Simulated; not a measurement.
Ta: competing structures

Level of theory: DFT PBEsol, scalar-relativistic, plane waves, PAW. All cells share a 420 eV cutoff and Γ-centred k meshes spaced at most 0.3 Å⁻¹ (0.19 for metals, 2π included).

These are static lattice energies at zero pressure. The comparison covers the computed candidates alone. For metals, differences of a few meV/atom aren't resolved. Spin–orbit coupling is left out. No run is spin-polarised.

```csv
#,started from,space group,atoms,V (Å³/atom),ΔE (meV/atom),gap on mesh (eV)
1,database cell,Im-3m (No. 229),1,17.7,0,0.00
2,beta-tungsten (A15) type,Pm-3n (No. 223),8,18.1,46,0.00
3,indium (bct) type,I4/mmm (No. 139),1,18.0,178,0.00
4,omega type,P6/mmm (No. 191),3,18.0,237,0.00
5,database cell,Fm-3m (No. 225),1,18.2,268,0.00
6,dhcp type,P6_3/mmc (No. 194),4,18.2,276,0.00
7,samarium (9R) type,R-3m (No. 166),3,18.1,289,0.00
8,hcp type,P6_3/mmc (No. 194),2,18.1,299,0.00
9,"black phosphorus type, changed",Fmmm (No. 69),2,18.5,426,0.00
10,simple hexagonal type,P6/mmm (No. 191),1,19.1,728,0.00
11,beta-tin type,I4_1/amd (No. 141),2,18.9,789,0.00
12,"alpha-boron type, changed",R-3m (No. 166),12,21.3,1138,0.00
13,simple cubic type,Pm-3m (No. 221),1,19.9,1168,0.00
14,"graphite type, changed",P6_3/mmc (No. 194),4,21.6,1725,0.00
15,"lonsdaleite type, changed",P6/mmm (No. 191),2,24.1,1988,0.00
16,diamond type,Fd-3m (No. 227),2,27.0,3043,0.00
```

The lowest structure: Space group Im-3m (No. 229), cubic, a = 3.280 Å. Ta has 8 Ta at 2.84 Å and 6 Ta at 3.28 Å.

```xyz
1
Lattice="-1.6402 1.6402 1.6402 1.6402 -1.6402 1.6402 1.6402 1.6402 -1.6402" Properties=species:S:1:pos:R:3 pbc="T T T"
Ta    0.0000    0.0000    0.0000
```

The second: Space group Pm-3n (No. 223), cubic, a = 5.254 Å. Ta on Wyckoff site a (2 atoms of the primitive cell) is coordinated by 12 Ta at 2.94 Å; Ta on Wyckoff site c (6 atoms of the primitive cell) is coordinated by 2 Ta at 2.63 Å, 4 Ta at 2.94 Å and 8 Ta at 3.22 Å.

Run times: 25 of the runs behind this (PBEsol cell relaxation) took 3.3 s to 5.5 min of wall time each (median 30 s), on 1 to 2 threads of Intel Xeon 6975P-C (Granite Rapids) or Intel Xeon Platinum 8259CL (Skylake/Cascade Lake), where recorded. Some hosts were shared, so the times are rough. The program was a development build.
